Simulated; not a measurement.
Gd on a Sr site in SrO, calculated

Computed with a plane-wave PAW code (scalar-relativistic, PAW set soft_2): PBE, collinear spin, 420 eV cutoff, k-mesh 2×2×2 shifted by half a step.

The relaxed host crystal (Kohn–Sham gap 3.33 eV over the whole zone):

```cif
data_structure
_symmetry_space_group_name_H-M 'P 1'
_symmetry_Int_Tables_number 1
_cell_length_a 3.6734
_cell_length_b 3.6734
_cell_length_c 3.6734
_cell_angle_alpha 60.000
_cell_angle_beta 60.000
_cell_angle_gamma 60.000
_cell_volume 35.05
loop_
_atom_site_label
_atom_site_type_symbol
_atom_site_fract_x
_atom_site_fract_y
_atom_site_fract_z
_atom_site_occupancy
Sr1 Sr 0.50000 0.50000 0.50000 1
O1 O 0.00000 0.00000 0.00000 1
```

Supercell of 32 atoms, rows of the matrix [[1,-3,1],[1,1,1],[-3,1,1]] times the cell vectors; Gd on a Sr site at (0.500, 0.500, 0.500) in fractions of the cell above. Atoms are relaxed at the host's cell, from a start shaken by 0.03 Å near the defect; charged cells sit in a uniform background.

The defect was relaxed in the charges +1, 0. Distances from the Gd atom (Å), by shell of the perfect crystal:

| shell | perfect crystal | state A | state B |
| --- | --- | --- | --- |
| 6 O | 2.60 | 2.42 | 2.44 (2.43 to 2.45) |

| state | moment of the cell (μB) | moment on Gd (μB) | 4f electrons on Gd | gap of the cell on the mesh (eV) | carriers |
| --- | --- | --- | --- | --- | --- |
| A | 7.00 | 6.83 | 7.1 | 3.22 | none in the bands |
| B | 7.50 | 6.77 | 7.2 | 0.00 | in a band of the host or near its edge |

On this mesh the host's own supercell has a gap of 3.67 eV.

Task: Which state has which charge?

Result: A has charge +1; B has charge 0.

The moment on Gd matches Gd3+ (4f7) at charge +1. At charge 0 the moment on Gd stays as at +1, so the added electron isn't in its 4f shell. At charge 0 a carrier lies in a band of the host or at its edge (levels aligned by the semicore states), so it isn't shown to be bound to the defect (semilocal functionals spread carriers too far and can miss a bound one), and no level is taken from that state.

Task: Where are the charge-transition levels, and which charge is stable?

Result: No transition between neighbouring charges can be given. Lowest charge for a Fermi level at the valence band top: +1, at mid gap: +1 (among the charges +1, 0). With the Fermi level at the valence band top the state +1 costs -3.31 eV, and -1.65 eV with the Fermi level at mid gap, which lies 1.66 eV above the valence band top; atoms are taken from and to the elements' standard states, where compounds of them would form first, so a negative cost isn't reached.

No formation energy is given for the neutral state, since the neutral cell holds a carrier in a band.

Caveats: Gd without a U keeps its half-filled shell, but its 4f levels lie too near the Fermi level; open f or d shells may hold a state above the lowest; semilocal functionals make gaps too small, which shifts levels too; small supercell, so energies and levels can be off by tenths of an eV; one random start near the defect, so other minima are possible; the program doubts the potential alignment, as is usual in cells this small.

Run times: 6 of the runs behind this took 0.83 s to 2.7 min of wall time each (median 4.7 s), on 8 threads of Arm Neoverse V1. For example: PBE cell relaxation (2 atoms), 2 s; PBE phonon run, 4.7 s; PBE single point (32 atoms), 4.8 s; PBE relaxation (2 runs, 32 atoms), 89 s to 2.7 min each. Launch command: `dft run input.yaml --threads 8 --pin off --max-ram 14336MiB --backend cpu --events-out ev --progress --plain --runs-dir out`. This isn't a like-for-like benchmark. The machines were shared with other jobs. The program was a development build.
